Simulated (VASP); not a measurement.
## YZn under changes of volume

One of the cells (23.010 Å³/atom); the others are scaled copies at fixed shape and fractional positions:

```
Y Zn
1.0
     3.58358    0.00000    0.00000
     0.00000    3.58358    0.00000
     0.00000    0.00000    3.58358
Y Zn
1 1
Direct
  0.00000 0.00000 0.00000
  0.50000 0.50000 0.50000
```

| Quantity | Value |
| --- | --- |
| Program | VASP 6.6.1 |
| Functional | PBE |
| Potentials or basis | VASP PAW PBE potentials, release 64 (Y_sv, Zn) |
| Cutoff | 520 eV |
| k mesh | 8 × 8 × 8 |
| Occupations | fermi-dirac, width 0.05 eV |
| Spin | no spin polarisation |

```tsv
volume (Å³/atom)	energy over the lowest point (meV/atom)	pressure (GPa)
21.205	28.59	5.5
21.657	15.18	3.9
22.108	6.22	2.4
23.010	0.00	-0.2
23.461	?	?
23.913	7.06	-2.3
```

Problem. What does the run at 23.461 Å³/atom give?

Solution. Energy over the lowest point 2.03 meV/atom; pressure -1.3 GPa.

Worked out: A Birch-Murnaghan fit of order 3 (a polynomial in V^(-2/3)) to the other rows has its minimum at 22.95 Å³/atom with B0 = V·E''(V) = 61 GPa and B' = 3.9. It gives 2.02 meV/atom at 23.461 Å³/atom, against the run's 2.03, and -dE/dV = -1.3 GPa, against -1.3.

Energies are extrapolated to zero smearing.

Timing: 6 timed runs behind this (PBE equation of state; inputs of 2 atoms) took 24 to 33 s of wall time each (median 25 s), on one MPI rank of Intel Xeon Platinum 8488C (Sapphire Rapids). Launch command: `mpirun -np 1 vasp_std > vasp.out`. The hosts were shared with other jobs, which can slow a run.
